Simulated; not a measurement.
## Structures of ZrS: which is lowest?

Plane-wave DFT with scalar-relativistic PAW potentials, cutoff 420 eV, Γ-centred meshes chosen by cell and gap, Gaussian smearing with energies taken to zero width. Every cell was relaxed (cell and atoms) in a run of its own, within the symmetry of its start. Functional: PBE+D3(BJ).

Relaxed structures (starts from databases or built by putting these elements on another compound's sites):
A. Fm-3m, 2 atoms in the computed cell, a = 5.168 Å; sites (symmetry × multiplicity) Zr m-3m × 4, S m-3m × 4; start: database
B. P4/nmm, 4 atoms in the computed cell, a = 3.570 Å, c = 5.432 Å; sites (symmetry × multiplicity) Zr 4mm × 2, S 4mm × 2; start: database

Problem. Rank them by energy. Could pressure change the order?

Solution.
| structure | group | E − E(lowest) (meV/atom) | V (Å³/atom) | gap on mesh (eV) |
| --- | --- | --- | --- | --- |
| B | P4/nmm | 0.0 | 17.31 | 0.00 |
| A | Fm-3m | 86 | 17.25 | 0.00 |

B is lowest, 86 meV/atom under A. The two lowest differ in volume by under 3 %, too little for a first-order estimate of what pressure does to that pair (other pairs aren't weighed here); with rigid cells even 3 % in favour of the higher one would need about 27 GPa. Other structures may lie lower than all of these, and vibrations aren't counted.

Of two timed runs behind this (PBE+D3(BJ) cell relaxation; inputs of 2 to 4 atoms), the shorter took 8.4 s of wall time and the longer 79 s, on 1 to 2 threads of AMD EPYC 7R43 (Zen 3), where recorded. Some hosts were shared, and the program was a development build.
